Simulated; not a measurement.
## SiP2O7 and a variant

Base: an entry of the Crystallography Open Database (COD) whose atoms were relaxed with PBE, the cell held.

```xyz
20
Lattice="4.7158 0.0000 0.0000 -2.3579 4.0840 0.0000 0.0000 0.0000 11.9170" Properties=species:S:1:pos:R:3 pbc="T T T"
Si    0.0000    0.0000    0.1239
Si    0.0000    0.0000    6.0824
P     2.3579    1.3613    4.6617
P     0.0000    2.7227   10.6202
P     2.3579    1.3613    1.5447
P     0.0000    2.7227    7.5032
O     3.8117    1.1168    1.1579
O     0.9387    3.8594    7.1164
O     1.8428    2.7426    1.1579
O    -1.4538    2.9672    7.1164
O     1.4192    0.2246    1.1579
O     0.5151    1.3414    7.1164
O     2.3579    1.3613    3.1032
O     0.0000    2.7227    9.0617
O     3.8117    1.1168    5.0484
O     0.9387    3.8594   11.0069
O     1.8428    2.7426    5.0484
O    -1.4538    2.9672   11.0069
O     1.4192    0.2246    5.0484
O     0.5151    1.3414   11.0069
```

Atoms are numbered from 1 in the order listed; like atoms form one site, named after its first atom.

The numbers come from a DFT calculation (PBE, plane waves and PAW, scalar-relativistic, 420 eV cutoff, Γ-centred 5×5×2 k-points, Fermi–Dirac smearing 0.02 eV).

Task: Variant: atom 1 (Si) moved by 0.10 Å along (0.100, 0.000, 0.000) Å. What happens to the gradients (10²¹ V/m²)?

Result: 

| site | atoms | V_zz base | η base | V_zz variant | η variant |
| --- | --- | --- | --- | --- | --- |
| Si1 | 1 | 0.23 | 0.00 | 0.33 | 0.70 |
| Si2 | 2 | 0.23 | 0.00 | 0.23 | 0.00 |
| P3 | 3, 6 | 4.11 | 0.00 | 4.11 | 0.00 |
| P4 | 4 | 4.11 | 0.00 | 4.12 | 0.19 |
| P5 | 5 | 4.11 | 0.00 | 4.12 | 0.20 |
| O7 | 7 | 12.11 | 0.30 | 12.30 | 0.28 |
| O8 | 8, 12, 15, 17 | 12.11 | 0.30 | 12.11 | 0.30 |
| O9 | 9 | 12.11 | 0.30 | 11.89 | 0.34 |
| O10 | 10, 19 | 12.11 | 0.30 | 12.10 | 0.30 |
| O11 | 11 | 12.11 | 0.30 | 11.97 | 0.30 |
| O16 | 16 | 12.11 | 0.30 | 12.05 | 0.30 |
| O18 | 18 | 12.11 | 0.30 | 11.80 | 0.34 |
| O20 | 20 | 12.11 | 0.30 | 12.33 | 0.27 |
| O13 | 13, 14 | 15.91 | 0.00 | 15.91 | 0.01 |

The largest change of V_zz along a kept axis is on O18, from 12.11 to 11.80. The whole tensor moves most on O20, by 0.62 along its most changed direction. In per cent, |V_zz| changes by 0 on P, -3 to +2 on O (all sites that start above 0.5). Where |V_zz| stays above 0.1 and the axes keep their order, η moves most on P5, from 0.00 to 0.20. On Si1 the largest principal value lies along another axis in the second run, so the two V_zz can't be compared directly. The number of symmetry-distinct sites goes from 4 to 20.

At this cell the PBE pressure is 5 GPa (principal stresses up to 8 GPa in size), so with PBE the cell would grow if it were relaxed.
For the variant: The atoms aren't relaxed after the move (largest force 2.6 eV/Å).

Of two timed runs behind this (inputs of 20 atoms), the shorter took 55 s of wall time and the longer 96 s, on one thread of Arm Neoverse V2. Launch command: `dft run input.yaml --threads 1 --pin off --max-ram 3072MiB --backend cpu --events-out ev --progress --plain --runs-dir out`. The hosts were shared, and the program was a development build.
